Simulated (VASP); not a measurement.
Runs of VASP 6.6.1 on TiRh. The structure is cubic, space group Pm-3m (No. 221). Conventional cell: a = 3.071 Å, b = 3.071 Å, c = 3.071 Å, α = 90.00°, β = 90.00°, γ = 90.00°. Around Ti (site symmetry m-3m) lie 8 Rh at 2.66 Å. Rh (site symmetry m-3m) has 8 Ti at 2.66 Å as nearest neighbours. The cell comes from a database or a generator and needn't be the stable form of this composition.

```tsv
task	cell	cutoff (eV)	gap on the mesh (eV)	pressure (GPa)
single point	strain along c alone, the other axes held, atoms relaxed: +4.0 %	520	none	(a)
single point	Pm-3m, 14.48 Å³/atom	520	none	-0.1
relaxation of cell and atoms	relaxed	600	none	0.0
single point	the same crystal in its conventional cell	520	none	0.0
```

Alike in all rows: level PBEsol; potentials or basis VASP PAW PBE potentials, release 64 (Ti_sv, Rh_pv); no spin polarisation; k mesh 14 × 14 × 14; smearing gaussian 0.1 eV.

Task: Estimate the missing entries.

Result: (a) -7.6.

Caveats: the PAW data sets were made with another functional, which shifts forces and pressure a little.

A k mesh can miss the band edges, and the runs leave out spin-orbit coupling on Rh.

A gap of «none» marks a metal or a gap under the smearing width.

Wall time of the runs with 2 atoms in the input: PBEsol single point (3 runs), 25 s to 2.5 min each; PBEsol cell relaxation, 2 min. They ran on one MPI rank of AMD EPYC 9R45 (Zen 5). Launch command: `mpirun -np 1 vasp_std > vasp.out`. This isn't a like-for-like benchmark. The hosts were shared with other jobs, which can slow a run.
